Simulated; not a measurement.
## TlI: energy along a strain

TlI, Pm-3m, a = 4.198 Å (as given, not relaxed at this level: 0.7 GPa). The structure is a COD entry; whether it is the stable form wasn't checked. The program: r2SCAN, PAW, 500 eV, Γ-centred 6×6×6 mesh on 2 atoms, Gaussian smearing 0.05 eV; no spin polarisation. Cell vectors (Å): 4.198 0.000 0.000; 0.000 4.198 0.000; 0.000 0.000 4.198. The cell is strained by x per cent times the pattern (1 -1 0 0 0 0) in the order xx yy zz yz xz xy (engineering shears), with fractional coordinates held. y is the free energy over the start, V0 = 36.991 Å³/atom. Symmetry makes y even in x. Points with a strain past 8.5 % were computed too (4) and aren't used here.

| x (%) | y (meV/atom) |
| --- | --- |
| -7.50 | 37.55 |
| 0.00 | 0.00 |
| 1.87 | 2.21 |
| 3.75 | 8.98 |
| 5.62 | ? |

**Question.** Fit y = c2 x² + c4 x⁴ to the other rows, get the stiffness along the pattern, and predict the missing energy.

**Answer.** Least squares on the rows shown. y = 0.62898 x² + 0.00068575 x⁴. The clamped-ion stiffness p·C·p = 2 × 6.290 eV × 160.2 / 36.991 Å³ = 54 GPa (second derivative at the start, which stands under stress). At x = 5.62 the fit asked for gives 20.55 meV/atom. The run gave 20.55 meV/atom, the same to the digits shown.

Spin–orbit coupling is left out, which can shift energies with elements as heavy as these.

Timing: 9 of the runs behind this (r2SCAN single point; inputs of 2 atoms) needed 4.6 to 16 s of wall time each (median 13 s), on one thread of Arm Neoverse V1. Launch command: `dft run input.yaml --threads 1 --pin off --max-ram 2560MiB --backend cpu --events-out ev --progress --plain --runs-dir out`. The hosts were shared, and the program was a development build.
